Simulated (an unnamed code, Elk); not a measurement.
**Where the states of Ge lie**

```cif
data_structure
_symmetry_space_group_name_H-M 'Fd-3m:1'
_symmetry_Int_Tables_number 227
_cell_length_a 5.6575
_cell_length_b 5.6575
_cell_length_c 5.6575
_cell_angle_alpha 90.000
_cell_angle_beta 90.000
_cell_angle_gamma 90.000
_cell_volume 181.09
loop_
_atom_site_label
_atom_site_type_symbol
_atom_site_symmetry_multiplicity
_atom_site_Wyckoff_symbol
_atom_site_fract_x
_atom_site_fract_y
_atom_site_fract_z
_atom_site_occupancy
Ge1 Ge 8 a 0.50000 0.00000 0.50000 1
```

The runs use the primitive cell with vectors (0.000, 2.829, 2.829), (2.829, 0.000, 2.829), (2.829, 2.829, 0.000) Å, to which the k mesh refers.

The structure is an experimental refinement, used without relaxation.

Method: DFT, PBE, all-electron APW+lo, Dirac cores, scalar-relativistic bands (Elk 11.2.3 with local patches).

Settings: a Γ-centred 10×10×10 k mesh, Fermi–Dirac smearing of 0.0544 eV, R·Kmax = 8 on the mean sphere radius, lmax = 10, no spin polarisation; the unnamed code's LAPW agrees with Elk's plain run of this crystal within 0.15 eV in the gap (where the two part, Elk's levels and gaps are left out).

States per eV and cell, averaged over 0.6 eV, from -9.7 to 5.7 eV, with energies (bin centres) from the valence-band top; empty bins are left out. The partial columns, the largest 3 alone, are parts inside the muffin-tin spheres by angular momentum, or the part between the spheres (interstitial), summed over atoms of an element.

```
E (eV)  total  interstitial  Ge p  Ge s
  -9.5   0.54          0.23  0.03  0.27
  -8.9   0.11          0.05  0.01  0.05
  -8.4   0.35          0.14  0.03  0.17
  -7.8   0.79          0.34  0.09  0.35
  -7.2   0.81          0.36  0.11  0.33
  -6.6   0.46          0.20  0.07  0.19
  -6.1   0.32          0.13  0.05  0.13
  -5.5   0.23          0.10  0.04  0.09
  -4.9   0.17          0.07  0.03  0.06
  -4.3   0.62          0.36  0.19  0.05
  -3.7   1.16          0.69  0.40  0.06
  -3.2   1.34          0.77  0.50  0.05
  -2.6   1.44          0.80  0.58  0.04
  -2.0   1.29          0.69  0.55  0.03
  -1.4   0.92          0.48  0.41  0.01
  -0.8   0.38          0.19  0.17  0.00
  -0.3   0.09          0.04  0.04  0.00
   0.3   0.02          0.01  0.00  0.01
   0.9   0.36          0.21  0.06  0.07
   1.5   1.36          0.78  0.27  0.24
   2.0   1.50          0.87  0.31  0.24
   2.6   0.89          0.52  0.21  0.12
   3.2   1.14          0.67  0.30  0.10
   3.8   1.51          0.92  0.40  0.08
   4.4   1.14          0.68  0.32  0.05
   4.9   1.30          0.79  0.37  0.04
   5.5   1.18          0.70  0.34  0.05
```

Problem. Which of the resolved shells contributes most in the top eV of the valence band?

Solution. Ge p, with 47 % of all states there; Ge d follows with 3 %.

Wall-clock times with 2 atoms in the input: unnamed code, 29 s on one thread (processor not recorded). The times give a sense of scale. Some hosts were shared, so the times are rough. The unnamed code was a development build.
